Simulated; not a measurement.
**WC: what the functional changes**

Aim: hold the geometry of WC and change the functional (LDA, PBEsol, r²SCAN), with LAPW and PAW, to see how pressure and electronic structure move. Some runs scale the volume too.

Method: DFT, scalar-relativistic, functionals as named in each step.

## Step 1: The system as given

The structure is hexagonal, space group P-6m2 (No. 187). Conventional cell: a = 2.901 Å, b = 2.901 Å, c = 2.829 Å, α = 90.00°, β = 90.00°, γ = 120.00°. W (site symmetry -6m2) has 6 C at 2.19 Å as nearest neighbours. Around C (site symmetry -6m2) lie 6 W at 2.19 Å.

Coordinates:

```
CELL_PARAMETERS angstrom
2.90050 0.00000 0.00000
-1.45025 2.51191 0.00000
0.00000 0.00000 2.82900
ATOMIC_POSITIONS crystal
W 0.00000 0.00000 0.00000
C 0.66667 0.33333 0.50000
```

Atoms are numbered in the order of the input: W1, C2.

## Step 2: LDA, LAPW

Input file input.yaml:

```yaml
crystal:
  lattice:
    - [2.900501436, 0.0, 0.0]
    - [-1.450250718, 2.5119079273, 0.0]
    - [0.0, 0.0, 2.829]
  atoms:
    - { symbol: W, position: [0.0, 0.0, 0.0] }
    - { symbol: C, position: [0.6666666667, 0.3333333333, 0.5] }
kpoints:
  mp_grid: { grid: [14, 14, 13] }
  band_path:
    path:
      - [0.0, 0.0, 0.0]
      - [0.5, 0.0, 0.0]
      - [0.3333333333, 0.3333333333, 0.0]
      - [0.0, 0.0, 0.0]
      - [0.0, 0.0, 0.5]
      - [0.5, 0.0, 0.5]
      - [0.3333333333, 0.3333333333, 0.5]
      - [0.0, 0.0, 0.5]
      - [0.5, 0.0, 0.5]
    npoints: 5
scf:
  occupations: { method: fermi_dirac, width: 0.05 }
hamiltonian:
  xc: lda
  pseudopotentials: { kind: all_electron, lapw: { basis_error: 0.0005 } }
output:
  forces: true
  stress: true
  eigenvalues: true
```

The log of the run, cut to the lines that bear on the results:

```text
LAPW: plane waves up to 9.790 Å⁻¹, error target 5.0e-4 eV per atom; small_component_spin mean_spin; C in spheres of 0.906 Å, 6 of its electrons in bands, Dirac shells []; W in spheres of 1.286 Å, 44 of its electrons in bands, Dirac shells []
[...]
Pseudopotentials: kind: all_electron
Pseudopotential: W, LAPW, valence charge 44, Koelling and Harmon's equation, gaussian nucleus
Pseudopotential: C, LAPW, valence charge 6, Koelling and Harmon's equation, gaussian nucleus
Functional definition: SPW92
[...]
Crystal: 2 atoms, lattice volume = 20.612 Å³
Basis set: ecut = 365.1488358627937 eV, 327 PW (Γ), exchange–correlation at level 2
Bands: 30, of which v1, the nominal top of the filled ones, is band 25 counted from 1 (24 counted from 0)
Symmetry: 12 space group operations
Space group: P-6m2 (ITA 187), of the structure as read, at distance tolerance 2.7e-5 Å
k-points: 168 of 2548 (time reversal used)
[...]
SCF iter   1: F=—  HF=-439978.445329 eV  |F-HF|=—  |Δ(HF+E_count)|=         —  Δρ=1.27e-1  dr2=4.04e0  ethr=8.07e-3  ⟨swp⟩=2.0  Hψ=31228  notcnv=0
[...]
the basis was enlarged: its passes take 441.4 KiB over the memory plan, 1 of 1 planned eigensolver slots
[...]
SCF iter   8: F=-439976.870891 eV  HF=-439976.870891 eV  |F-HF|=2.33e-9  |Δ(HF+E_count)|=   2.31e-8  Δρ=3.25e-6  dr2=1.09e-9  ethr=2.00e-10  ⟨swp⟩=2.8  Hψ=15095  notcnv=0
[...]
NSCF: frozen V_eff on 41 k-points
SCF converged after 8 iterations
Free energy (F): -439976.870891 eV
[...]
E sigma→0 (E₀):  -439976.869500 eV
Entropy (-TS):   -0.002782 eV (-1.391 meV/atom)
Fermi energy:    25.522855 eV
[...]
--- Forces (eV/Å), atoms counted from 1 ---
  atom   1  W     -0.00000000     0.00000000     0.00000000
  atom   2  C     -0.00000000     0.00000000     0.00000000
[...]
--- Stress (GPa, compression-positive) ---
       -6.742249      -0.000000       0.000000
       -0.000000      -6.742249       0.000000
        0.000000       0.000000      -7.846896
  P = ⅓ Tr σ = -7.1105 GPa (-71.105 kbar)
--- Band table (eV; the first three rows and the last of 168) ---
[...]
```

It took 91 s on 1 thread, shared host.

In short: pressure -7.11 GPa; no gap.

## Step 3: LDA, PAW

input.yaml, as its differences from that of step 2:

```diff
@@ -26,3 +26,3 @@
   xc: lda
-  pseudopotentials: { kind: all_electron, lapw: { basis_error: 0.0005 } }
+  pseudopotentials: { kind: paw }
 output:
@@ -31 +31,2 @@
   eigenvalues: true
+  efg: { contact_densities: true }
```

The log of the run, cut to the lines that bear on the results:

```text
W: output.efg is read without spin–orbit coupling, which moves field gradients at and beside such atoms by some per cent and up to a factor of two; PAW files take it under magnetization.noncollinear and magnetization.spin_orbit
[...]
Pseudopotentials: kind: paw
Pseudopotential: W, paw, valence charge 14, recommended cutoff 420 eV (normal)
Pseudopotential: C, paw, valence charge 4, recommended cutoff 420 eV (normal)
[... 1 set-up line as earlier in the session ...]
[...]
Crystal: 2 atoms, lattice volume = 20.612 Å³
Basis set: ecut = 420 eV, 405 PW (Γ)
Bands: 13, of which v1, the nominal top of the filled ones, is band 9 counted from 1 (8 counted from 0)
[... 2 set-up lines as earlier in the session ...]
k-points: 168 of 2548 (time reversal used)
[...]
--- Forces (eV/Å), atoms counted from 1 ---
  atom   1  W     -0.00000000     0.00000000     0.00000000
  atom   2  C     -0.00000000     0.00000000     0.00000000
[...]
--- Stress (GPa, compression-positive) ---
       -6.786068      -0.000000       0.000000
       -0.000000      -6.786068       0.000000
        0.000000       0.000000      -7.871277
  P = ⅓ Tr σ = -7.1478 GPa (-71.478 kbar)
--- PAW observables at the nuclei: V_zz in 10²¹ V/m², potentials from the cell's mean, atoms counted from 1 ---
  atom   1  W  V_zz =   -14.214504   η = 0.0000   by run symmetry: allowed
            electrostatic potential = -14818.681207 V   contact ρ = 8788682.622754 e/Å³
  atom   2  C  V_zz =    +0.042538   η = 0.0000   by run symmetry: allowed
            electrostatic potential = -432.048507 V   contact ρ = 851.684948 e/Å³
--- Band table (eV; the first three rows and the last of 168) ---
  k-point 0: bands = ["-53.4810", "-17.4891", "-17.3809", "-17.3809", "6.0561", "16.0553", "17.0361", "17.0361", "20.5241", "23.6204", "23.6204", "26.0360", "26.0360"]
[...]
```

Wall time 12 s (1 thread, shared host).

Result: pressure -7.15 GPa; no gap; Vzz W1 -14.21 (η = 0.00), C2 0.04 (η = 0.00) (10²¹ V/m²).

## Step 4: PBEsol, LAPW

input.yaml, as its differences from that of step 3:

```diff
@@ -25,4 +25,4 @@
 hamiltonian:
-  xc: lda
-  pseudopotentials: { kind: paw }
+  xc: pbesol
+  pseudopotentials: { kind: all_electron, lapw: { basis_error: 0.0005 } }
 output:
@@ -31,2 +31 @@
   eigenvalues: true
-  efg: { contact_densities: true }
```

The log of the run, cut to the lines that bear on the results:

```text
LAPW: plane waves up to 9.780 Å⁻¹, error target 5.0e-4 eV per atom; small_component_spin mean_spin; C in spheres of 0.905 Å, 6 of its electrons in bands, Dirac shells []; W in spheres of 1.287 Å, 44 of its electrons in bands, Dirac shells []
[...]
[... 3 set-up lines as earlier in the session ...]
Functional definition: PBEsol
[...]
Crystal: 2 atoms, lattice volume = 20.612 Å³
Basis set: ecut = 364.4472889568965 eV, 327 PW (Γ), exchange–correlation at level 2
Bands: 30, of which v1, the nominal top of the filled ones, is band 25 counted from 1 (24 counted from 0)
[... 2 set-up lines as earlier in the session ...]
[...]
the basis was enlarged: its passes take 1.2 MiB over the memory plan, 1 of 1 planned eigensolver slots
[...]
SCF iter   8: F=-440107.076839 eV  HF=-440107.076839 eV  |F-HF|=1.16e-10  |Δ(HF+E_count)|=   1.28e-8  Δρ=3.37e-6  dr2=1.01e-9  ethr=2.56e-10  ⟨swp⟩=2.9  Hψ=15060  notcnv=0
[...]
NSCF: frozen V_eff on 41 k-points
SCF converged after 8 iterations
Free energy (F): -440107.076839 eV
[...]
E sigma→0 (E₀):  -440107.075539 eV
Entropy (-TS):   -0.002600 eV (-1.300 meV/atom)
Fermi energy:    25.708341 eV
[...]
--- Forces (eV/Å), atoms counted from 1 ---
  atom   1  W     -0.00000000     0.00000000     0.00000000
  atom   2  C      0.00000000     0.00000000     0.00000000
[...]
--- Stress (GPa, compression-positive) ---
       -0.725395      -0.000000       0.000000
       -0.000000      -0.725395       0.000000
        0.000000       0.000000      -0.526937
  P = ⅓ Tr σ = -0.6592 GPa (-6.592 kbar)
--- Band table (eV; the first three rows and the last of 168) ---
[...]
```

Wall time 1.7 min (1 thread, shared host).

In short: pressure -0.66 GPa; no gap.

## Step 5: PBEsol, PAW

input.yaml, as its differences from that of step 4:

```diff
@@ -26,3 +26,3 @@
   xc: pbesol
-  pseudopotentials: { kind: all_electron, lapw: { basis_error: 0.0005 } }
+  pseudopotentials: { kind: paw }
 output:
@@ -31 +31,2 @@
   eigenvalues: true
+  efg: { contact_densities: true }
```

The log of the run, cut to the lines that bear on the results:

```text
W: output.efg is read without spin–orbit coupling, which moves field gradients at and beside such atoms by some per cent and up to a factor of two; PAW files take it under magnetization.noncollinear and magnetization.spin_orbit
[...]
[... 4 set-up lines as earlier in the session ...]
[...]
Crystal: 2 atoms, lattice volume = 20.612 Å³
Basis set: ecut = 420 eV, 405 PW (Γ), exchange–correlation on 40×40×40 points (8 copies of the dense FFT grid, shifted against one another)
Bands: 13, of which v1, the nominal top of the filled ones, is band 9 counted from 1 (8 counted from 0)
[... 2 set-up lines as earlier in the session ...]
[...]
--- Forces (eV/Å), atoms counted from 1 ---
  atom   1  W     -0.00000000     0.00000000     0.00000000
  atom   2  C      0.00000000     0.00000000     0.00000000
[...]
--- Stress (GPa, compression-positive) ---
       -0.780840      -0.000000       0.000000
       -0.000000      -0.780840       0.000000
        0.000000       0.000000      -0.567933
  P = ⅓ Tr σ = -0.7099 GPa (-7.099 kbar)
--- PAW observables at the nuclei: V_zz in 10²¹ V/m², potentials from the cell's mean, atoms counted from 1 ---
  atom   1  W  V_zz =   -13.755867   η = 0.0000   by run symmetry: allowed
            electrostatic potential = -14818.536306 V   contact ρ = 8810900.678936 e/Å³
  atom   2  C  V_zz =    +0.038353   η = 0.0000   by run symmetry: allowed
            electrostatic potential = -431.781346 V   contact ρ = 861.027415 e/Å³
--- Band table (eV; the first three rows and the last of 168) ---
  k-point 0: bands = ["-53.2684", "-17.2854", "-17.1782", "-17.1782", "6.1225", "16.2282", "17.2273", "17.2273", "20.7172", "23.8508", "23.8508", "26.2768", "26.2768"]
[...]
```

Run time: 12 s. Hardware: 1 thread, shared host.

In short: pressure -0.71 GPa; no gap; Vzz W1 -13.76 (η = 0.00), C2 0.04 (η = 0.00) (10²¹ V/m²).

## Step 6: PBEsol, LAPW, volume × 0.96

Input file input.yaml:

```yaml
crystal:
  lattice:
    - [2.8613006652, 0.0, 0.0]
    - [-1.4306503326, 2.477959064, 0.0]
    - [0.0, 0.0, 2.7907655833]
  atoms:
    - { symbol: W, position: [0.0, 0.0, 0.0] }
    - { symbol: C, position: [0.6666666667, 0.3333333333, 0.5] }
kpoints:
  mp_grid: { grid: [14, 14, 13] }
scf:
  occupations: { method: fermi_dirac, width: 0.05 }
hamiltonian:
  xc: pbesol
  pseudopotentials: { kind: all_electron, lapw: { basis_error: 0.0005 } }
output:
  forces: true
  stress: true
  eigenvalues: true
```

The log of the run, cut to the lines that bear on the results:

```text
LAPW: plane waves up to 9.930 Å⁻¹, error target 5.0e-4 eV per atom; small_component_spin mean_spin; C in spheres of 0.890 Å, 6 of its electrons in bands, Dirac shells []; W in spheres of 1.272 Å, 44 of its electrons in bands, Dirac shells []
[...]
[... 4 set-up lines as earlier in the session ...]
[...]
Crystal: 2 atoms, lattice volume = 19.787 Å³
Basis set: ecut = 375.6994995525801 eV, 327 PW (Γ), exchange–correlation at level 2
Bands: 30, of which v1, the nominal top of the filled ones, is band 25 counted from 1 (24 counted from 0)
[... 2 set-up lines as earlier in the session ...]
[...]
the basis was enlarged: its passes take 1.3 MiB over the memory plan, 1 of 1 planned eigensolver slots
[...]
SCF iter   8: F=-440107.035492 eV  HF=-440107.035492 eV  |F-HF|=4.07e-10  |Δ(HF+E_count)|=   1.39e-8  Δρ=3.50e-6  dr2=1.09e-9  ethr=2.69e-10  ⟨swp⟩=3.0  Hψ=15156  notcnv=0
[...]
SCF converged after 8 iterations
Free energy (F): -440107.035492 eV
[...]
E sigma→0 (E₀):  -440107.034105 eV
Entropy (-TS):   -0.002774 eV (-1.387 meV/atom)
Fermi energy:    26.924640 eV
[...]
--- Forces (eV/Å), atoms counted from 1 ---
  atom   1  W      0.00000000    -0.00000000     0.00000000
  atom   2  C      0.00000000     0.00000000     0.00000000
[...]
--- Stress (GPa, compression-positive) ---
       16.376187       0.000000       0.000000
        0.000000      16.376187       0.000000
        0.000000       0.000000      19.312905
  P = ⅓ Tr σ = 17.3551 GPa (173.551 kbar)
--- Band table (eV; the first three rows and the last of 168) ---
[...]
```

It took 1.7 min on 1 thread, shared host.

Result: pressure 17.36 GPa; no gap.

## Step 7: PBEsol, PAW, volume × 0.96

input.yaml, as its differences from that of step 6:

```diff
@@ -14,3 +14,3 @@
   xc: pbesol
-  pseudopotentials: { kind: all_electron, lapw: { basis_error: 0.0005 } }
+  pseudopotentials: { kind: paw }
 output:
@@ -19 +19,2 @@
   eigenvalues: true
+  efg: { contact_densities: true }
```

The log of the run, cut to the lines that bear on the results:

```text
W: output.efg is read without spin–orbit coupling, which moves field gradients at and beside such atoms by some per cent and up to a factor of two; PAW files take it under magnetization.noncollinear and magnetization.spin_orbit
[...]
[... 4 set-up lines as earlier in the session ...]
[...]
Crystal: 2 atoms, lattice volume = 19.787 Å³
Basis set: ecut = 420 eV, 405 PW (Γ), exchange–correlation on 40×40×40 points (8 copies of the dense FFT grid, shifted against one another)
Bands: 13, of which v1, the nominal top of the filled ones, is band 9 counted from 1 (8 counted from 0)
[... 2 set-up lines as earlier in the session ...]
[...]
--- Forces (eV/Å), atoms counted from 1 ---
  atom   1  W      0.00000000     0.00000000     0.00000000
  atom   2  C      0.00000000     0.00000000     0.00000000
[...]
--- Stress (GPa, compression-positive) ---
       16.395917       0.000000       0.000000
        0.000000      16.395917       0.000000
        0.000000       0.000000      19.365512
  P = ⅓ Tr σ = 17.3858 GPa (173.858 kbar)
--- PAW observables at the nuclei: V_zz in 10²¹ V/m², potentials from the cell's mean, atoms counted from 1 ---
  atom   1  W  V_zz =   -15.480081   η = 0.0000   by run symmetry: allowed
            electrostatic potential = -14819.990018 V   contact ρ = 8810911.766110 e/Å³
  atom   2  C  V_zz =    +0.063081   η = 0.0000   by run symmetry: allowed
            electrostatic potential = -433.152640 V   contact ρ = 861.012521 e/Å³
--- Band table (eV; the first three rows and the last of 168) ---
  k-point 0: bands = ["-52.1952", "-16.2104", "-16.0873", "-16.0873", "6.7965", "16.9760", "18.0391", "18.0391", "21.7184", "25.0367", "25.0367", "27.4978", "27.4978"]
[...]
```

It took 8.9 s on 1 thread, shared host.

Result: pressure 17.39 GPa; no gap; Vzz W1 -15.48 (η = 0.00), C2 0.06 (η = 0.00) (10²¹ V/m²).

## Step 8: r²SCAN, LAPW

Input file input.yaml:

```yaml
crystal:
  lattice:
    - [2.900501436, 0.0, 0.0]
    - [-1.450250718, 2.5119079273, 0.0]
    - [0.0, 0.0, 2.829]
  atoms:
    - { symbol: W, position: [0.0, 0.0, 0.0] }
    - { symbol: C, position: [0.6666666667, 0.3333333333, 0.5] }
kpoints:
  mp_grid: { grid: [14, 14, 13] }
  band_path:
    path:
      - [0.0, 0.0, 0.0]
      - [0.5, 0.0, 0.0]
      - [0.3333333333, 0.3333333333, 0.0]
      - [0.0, 0.0, 0.0]
      - [0.0, 0.0, 0.5]
      - [0.5, 0.0, 0.5]
      - [0.3333333333, 0.3333333333, 0.5]
      - [0.0, 0.0, 0.5]
      - [0.5, 0.0, 0.5]
    npoints: 5
scf:
  occupations: { method: fermi_dirac, width: 0.05 }
hamiltonian:
  xc: r2scan
  pseudopotentials: { kind: all_electron, lapw: { basis_error: 0.0005 } }
output:
  forces: true
  stress: true
  eigenvalues: true
```

The log of the run, cut to the lines that bear on the results:

```text
LAPW: plane waves up to 9.782 Å⁻¹, error target 5.0e-4 eV per atom; small_component_spin mean_spin; C in spheres of 0.905 Å, 6 of its electrons in bands, Dirac shells []; W in spheres of 1.287 Å, 44 of its electrons in bands, Dirac shells []
[...]
[... 3 set-up lines as earlier in the session ...]
Functional definition: r2SCAN
[...]
Crystal: 2 atoms, lattice volume = 20.612 Å³
Basis set: ecut = 364.60455048376156 eV, 327 PW (Γ), exchange–correlation at level 3
Bands: 30, of which v1, the nominal top of the filled ones, is band 25 counted from 1 (24 counted from 0)
[... 2 set-up lines as earlier in the session ...]
[...]
the basis was enlarged: its passes take 9.9 MiB over the memory plan, 1 of 1 planned eigensolver slots
[...]
SCF iter   8: F=-440288.875763 eV  HF=-440288.875763 eV  |F-HF|=1.75e-9  |Δ(HF+E_count)|=   4.47e-7  Δρ=8.48e-6  dr2=9.75e-9  dr2_τ=7.11e-9  ethr=8.81e-10  ⟨swp⟩=3.0  Hψ=15475  notcnv=0
[...]
NSCF: frozen V_eff on 41 k-points
SCF converged after 8 iterations
Free energy (F): -440288.875763 eV
[...]
E sigma→0 (E₀):  -440288.874725 eV
Entropy (-TS):   -0.002075 eV (-1.037 meV/atom)
Fermi energy:    25.734435 eV
[...]
--- Forces (eV/Å), atoms counted from 1 ---
  atom   1  W     -0.00000000     0.00000000     0.00000000
  atom   2  C      0.00000000     0.00000000     0.00000000
[...]
--- Stress (GPa, compression-positive) ---
        4.500761      -0.000000       0.000000
       -0.000000       4.500761       0.000000
        0.000000       0.000000       4.246045
  P = ⅓ Tr σ = 4.4159 GPa (44.159 kbar)
--- Band table (eV; the first three rows and the last of 168) ---
[...]
```

Run time: 1.9 min. Hardware: 1 thread, shared host.

This run gives: pressure 4.42 GPa; no gap.

## Step 9: r²SCAN, PAW

input.yaml, as its differences from that of step 8:

```diff
@@ -26,3 +26,3 @@
   xc: r2scan
-  pseudopotentials: { kind: all_electron, lapw: { basis_error: 0.0005 } }
+  pseudopotentials: { kind: paw }
 output:
@@ -31 +31,2 @@
   eigenvalues: true
+  efg: { contact_densities: true }
```

The log of the run, cut to the lines that bear on the results:

```text
W: output.efg is read without spin–orbit coupling, which moves field gradients at and beside such atoms by some per cent and up to a factor of two; PAW files take it under magnetization.noncollinear and magnetization.spin_orbit
[...]
[... 1 set-up line as earlier in the session ...]
Pseudopotential: W, paw, valence charge 14, recommended cutoff 500 eV (meta_gga)
Pseudopotential: C, paw, valence charge 4, recommended cutoff 500 eV (meta_gga)
[... 1 set-up line as earlier in the session ...]
[...]
Crystal: 2 atoms, lattice volume = 20.612 Å³
Basis set: ecut = 500 eV, 527 PW (Γ), exchange–correlation on 96×96×96 points (64 copies of the dense FFT grid, shifted against one another)
Bands: 13, of which v1, the nominal top of the filled ones, is band 9 counted from 1 (8 counted from 0)
[... 2 set-up lines as earlier in the session ...]
[...]
--- Forces (eV/Å), atoms counted from 1 ---
  atom   1  W     -0.00000000     0.00000000     0.00000000
  atom   2  C      0.00000000     0.00000000     0.00000000
[...]
--- Stress (GPa, compression-positive) ---
        4.426856      -0.000000       0.000000
       -0.000000       4.426856       0.000000
        0.000000       0.000000       4.173922
  P = ⅓ Tr σ = 4.3425 GPa (43.425 kbar)
--- PAW observables at the nuclei: V_zz in 10²¹ V/m², potentials from the cell's mean, atoms counted from 1 ---
  atom   1  W  V_zz =   -13.489576   η = 0.0000   by run symmetry: allowed
            electrostatic potential = -14818.536816 V   contact ρ = 8817988.700488 e/Å³
  atom   2  C  V_zz =    +0.038701   η = 0.0000   by run symmetry: allowed
            electrostatic potential = -431.936200 V   contact ρ = 866.029575 e/Å³
--- Band table (eV; the first three rows and the last of 168) ---
  k-point 0: bands = ["-55.2287", "-18.5741", "-18.4675", "-18.4675", "5.3451", "16.1071", "17.1130", "17.1130", "20.7323", "24.0796", "24.0796", "26.6196", "26.6196"]
[...]
```

Run time: 19 s. Hardware: 1 thread, shared host.

This run gives: pressure 4.34 GPa; no gap; Vzz W1 -13.49 (η = 0.00), C2 0.04 (η = 0.00) (10²¹ V/m²).

## Step 10: Comparison

| run | pressure (GPa) | Vzz W1 (10²¹ V/m²) | Vzz C2 (10²¹ V/m²) | SCF cycles, all passes |
| --- | --- | --- | --- | --- |
| LDA, LAPW | -7.11 | – | – | 8 |
| LDA, PAW | -7.15 | -14.21 | 0.04 | 6 |
| PBEsol, LAPW | -0.66 | – | – | 8 |
| PBEsol, PAW | -0.71 | -13.76 | 0.04 | 6 |
| PBEsol, LAPW, volume × 0.96 | 17.36 | – | – | 8 |
| PBEsol, PAW, volume × 0.96 | 17.39 | -15.48 | 0.06 | 6 |
| r²SCAN, LAPW | 4.42 | – | – | 8 |
| r²SCAN, PAW | 4.34 | -13.49 | 0.04 | 6 |

## Step 11: Outcome

| quantity | value |
| --- | --- |
| pressure, LDA (LAPW) | -7.11 GPa |
| pressure, PBEsol (LAPW) | -0.66 GPa |
| pressure, r²SCAN (LAPW) | 4.42 GPa |
| pressure, PBEsol, LAPW, volume × 0.96 | 17.36 GPa |

In words: LAPW pressures run LDA (-7.1 GPa) < PBEsol (-0.7 GPa) < r²SCAN (4.4 GPa); a lower pressure means a smaller equilibrium volume. A straight line through the two PBEsol volumes puts zero pressure near 10.29 Å³/atom. Over the pairs set side by side here (LDA, PBEsol, PBEsol, r²SCAN), PAW stays within 0.07 GPa of LAPW. Spin-orbit coupling is left out, though the cell holds W; in elements this heavy it can shift bands and gaps by tenths of an eV.
